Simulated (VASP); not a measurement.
Set up this calculation in VASP 6.6.1, as the native input.

* Task: relaxation of cell and atoms
* Functional: PBE
* Dispersion: D3(BJ)
* Potentials or basis: VASP PAW PBE potentials, release 64 (Se, Mo_sv)
* Cutoff: 600 eV
* k mesh: 12 × 12 × 1
* Occupations: gaussian, width 0.03 eV
* Spin: no spin polarisation
* Further INCAR settings: ALGO = Normal; EDIFF = 1e-07; IBRION = 2; EDIFFG = -0.005; NSW = 90; ISIF = 3

The structure of MoSe2 lies in POSCAR:

```
MoSe2                                   
1.0
    3.2804912699     -0.0000000000      0.0000000000
   -1.6402456349      2.8409887789      0.0000000000
    0.0000000000      0.0000000000     27.6750000000
  Se              Mo            
     4     2
Direct
     0.3333333300000021    0.6666666699999979    0.3241727102985849
     0.3333333300000021    0.6666666699999979    0.4453146808508255
     0.6666666699999979    0.3333333300000021    0.5546853191491743
     0.6666666699999979    0.3333333300000021    0.6758272897014151
     0.6666666699999979    0.3333333300000021    0.3847385789444789
     0.3333333300000021    0.6666666699999979    0.6152614210555208
```

One way to write it, as run:

INCAR

```
SYSTEM = MoSe2
  PREC = Accurate
  ENCUT = 600
  EDIFF = 1E-7
  ISMEAR = 0
  SIGMA = 0.03
  LREAL = .FALSE.
  LASPH = .TRUE.
  NELM = 80
  ALGO = Normal
  ISIF = 3
  LWAVE = .FALSE.
  LCHARG = .FALSE.
  GGA = PE
  IVDW = 12
  IBRION = 2
  NSW = 90
  EDIFFG = -0.005
  LATTICE_CONSTRAINTS = .TRUE. .TRUE. .FALSE.
  KPAR = 4
```

KPOINTS

```
regular mesh
0
G
  12 12 1
  0 0 0
```

Potentials or basis: VASP PAW PBE potentials, release 64 (Se, Mo_sv).

Command:

```console
$ cat potpaw_PBE.64/Se/POTCAR potpaw_PBE.64/Mo_sv/POTCAR > POTCAR
$ mpirun -np 4 vasp_std > vasp.out
```

It gave:

```
Relaxed volume                         : 43.00 Å³/atom
Relaxed cell                           : a = 3.281 Å, b = 3.281 Å, c = 27.675 Å, α = 90.00°, β = 90.00°, γ = 120.00°
Space group after relaxing (to 0.05 Å) : P-3m1 (No. 164)
Energy gained by relaxing              : 0.0 meV/atom
Ionic steps                            : 3
Band gap on the k mesh                 : 1.12 eV, indirect (least direct gap 1.51 eV)
Dispersion energy per atom             : -0.410 eV
```

Wall time 120 s on 4 MPI ranks on Intel(R) Xeon(R) 6975P-C (Granite Rapids), with other jobs on the host, peak memory 0.56 GiB a rank.
